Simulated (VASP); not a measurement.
ScAl in VASP: the effect of functional

ScAl:

```
CELL_PARAMETERS angstrom
3.37035 0.00000 0.00000
0.00000 3.37035 0.00000
0.00000 0.00000 3.37035
ATOMIC_POSITIONS crystal
Sc 0.50000 0.50000 0.50000
Al 0.00000 0.00000 0.00000
```

The cell comes from a database or a generator and needn't be the stable form of this composition.

Alike in all runs:

```yaml
Program: VASP 6.6.1
Task: relaxation of cell and atoms
Cutoff: 600 eV
k_mesh: 8 × 8 × 8
Occupations: fermi-dirac, width 0.05 eV
Spin: no spin polarisation
```

Each run relaxes the cell or the atoms first.

```csv
functional,potentials or basis,relaxed volume (Å³/atom)
LDA,"VASP PAW LDA potentials, release 64 (Sc_sv, Al)",?
PBE,"VASP PAW PBE potentials, release 64 (Sc_sv, Al)",19.31
PBEsol,"VASP PAW PBE potentials, release 64 (Sc_sv, Al)",18.75
RPBE,"VASP PAW PBE potentials, release 64 (Sc_sv, Al)",19.84
revPBE,"VASP PAW PBE potentials, release 64 (Sc_sv, Al)",19.71
BLYP,"VASP PAW PBE potentials, release 64 (Sc_sv, Al)",19.91
AM05,"VASP PAW PBE potentials, release 64 (Sc_sv, Al)",18.76
PW91,"VASP PAW PBE potentials, release 64 (Sc_sv, Al)",19.30
r2SCAN,"VASP PAW PBE potentials, release 64 (Sc_sv, Al)",19.21
SCAN,"VASP PAW PBE potentials, release 64 (Sc_sv, Al)",19.02
optB88-vdW,"VASP PAW PBE potentials, release 64 (Sc_sv, Al)",19.14
vdW-DF-cx,"VASP PAW PBE potentials, release 64 (Sc_sv, Al)",18.88
rev-vdW-DF2,"VASP PAW PBE potentials, release 64 (Sc_sv, Al)",18.99
```

Question: What does the run with functional LDA give?

Answer: Relaxed volume 18.14 Å³/atom.

Caveats: the PAW data sets were made with another functional, which shifts forces and pressure a little (some runs); the relaxation stopped at its first step, so nothing moved (some runs).

Run times: 13 timed runs behind this (inputs of 2 atoms) took 26 s to 3.4 min of wall time each (median 33 s), on one MPI rank of Intel Xeon Platinum 8488C (Sapphire Rapids). For example: PW91 cell relaxation, 26 s; LDA cell relaxation, 30 s; AM05 cell relaxation, 32 s; optB88-vdW cell relaxation, 38 s; rev-vdW-DF2 cell relaxation, 76 s; SCAN cell relaxation, 3.4 min. Launch command: `mpirun -np 1 vasp_std > vasp.out`. This isn't a like-for-like benchmark. The hosts were shared, so the times are rough.
